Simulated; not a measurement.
Cs2GeF6 (Fm-3m): the band gap by level of theory

All numbers come from a plane-wave code. Non-magnetic throughout; all numbers are computed.

Structure: Cs2GeF6 (started from an entry of an open crystallographic database), at its r2SCAN minimum. The symmetry is Fm-3m (No. 225, cubic); conventional cell a = 8.979 Å, 20.11 Å³ an atom. Cs is surrounded by 12 F at 3.20 Å; Ge is surrounded by 6 F at 1.81 Å; F is surrounded by 1 Ge at 1.81 Å and 4 Cs at 3.20 Å.

Relaxed lattice by functional, symmetry kept:

| functional | k mesh | a (Å) | volume (Å³/atom) |
| --- | --- | --- | --- |
| PBE | 4×4×4 | 9.205 | 21.67 |
| r2SCAN | 4×4×4 | 8.979 | 20.11 |

On this one geometry the levels give:
```csv
level,k mesh,gap (eV),kind,edges,least direct gap (eV)
PBE,6×6×6,6.48,direct,Γ,6.48
PBE+SOC,6×6×6,6.47,direct,Γ,6.47
r2SCAN,6×6×6,7.37,direct,Γ,7.37
HSE06,4×4×4,8.75,direct,Γ,8.75
PBE0,4×4×4,9.52,direct,Γ,9.52
```
PBE: smearing of 0.02 eV; the others have fixed occupations.
Wave cutoffs: 420 eV, 500 eV (r2SCAN).

The HSE06 gap is direct at Γ: 8.75 eV. Spin-orbit coupling changes the PBE gap by -0.01 eV, to 6.47 eV.

r2SCAN covers 39 % of the step from PBE to HSE06. Spin-orbit coupling moves the least or the direct gap by up to 0.01 eV, so it can be left out where a tenth of an eV counts. All these functionals give a gap of the same kind, direct.

r2SCAN (ground state on 4×4×4): The electronic dielectric tensor ε∞ is 2.02 in all directions. Born charges, averaged over directions: Cs +1.31, Ge +3.27, F -0.98 e. The program notes that the ground state's band table doesn't vouch for all the bands that the response reads.

Only the levels marked +SOC include spin-orbit coupling.

The meshes of the hybrids are coarse, so their gaps aren't converged to the digits shown.

Cost: 8 timed runs behind this (inputs of 9 atoms) needed 6.6 to 49 s of wall time each (median 13 s), on 2 threads of AMD EPYC 7R13 (Zen 3), plus one NVIDIA H100 GPU for 4 of the runs. For example: PBE band structure, 6.6 s on 2 threads; r2SCAN single point, 7.1 s on 2 threads; PBE relaxation, 10 s on 2 threads; r2SCAN relaxation, 17 s on 2 threads; PBE0 single point, 46 s on one NVIDIA H100 GPU, with 2 threads; HSE06 single point, 49 s on one NVIDIA H100 GPU, with 2 threads. Each time covers all that its run computed. The hosts were shared, and the program was a development build.
